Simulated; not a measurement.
**YbZn2As2: what a change of hamiltonian.xc, scf.max_iter does**

Computed with a plane-wave PAW code (scalar-relativistic, PAW set soft_2): PBE, no spin polarisation, 420 eV cutoff, k-mesh 9×9×6. These are the settings of the reference run.

Cell:

```
CELL_PARAMETERS angstrom
4.20593 0.00000 0.00000
-2.10296 3.64244 0.00000
0.00000 0.00000 6.84732
ATOMIC_POSITIONS crystal
As 0.33333 0.66667 0.25422
As 0.66667 0.33333 0.74578
Yb 0.00000 0.00000 0.00000
Zn 0.33333 0.66667 0.63576
Zn 0.66667 0.33333 0.36424
```

The reference run of this cell is solved again as a single point with these keys changed:

| key | reference run | changed run |
| --- | --- | --- |
| hamiltonian.xc | pbe | pbe96 |
| scf.max_iter | not typed | 100 |

Question: How far do the results move?

Answer: It is refused before the calculation starts. Message: Error: YAML parse error: error: line 17 column 7: hamiltonian.xc: unknown variant `pbe96`, expected one of `lda`, `lda-pw`, `pw92`, `pbe`, `pbesol`, `rpbe`, `revpbe`, `blyp`, `pbe0`, `revpbe0`, `b3lyp`, `b3lyp5`, `hse06`, `wpbeh`, `hiss`, `lc_wpbe`, `cam_b3lyp`, `hf`, `r2scan`, `r2scanh`, `r2scan0`, `r2scan50`
  --> <input>:17:7
   |
15 |   mp_grid: { grid: [9, 9, 6] }
16 | hamiltonian:
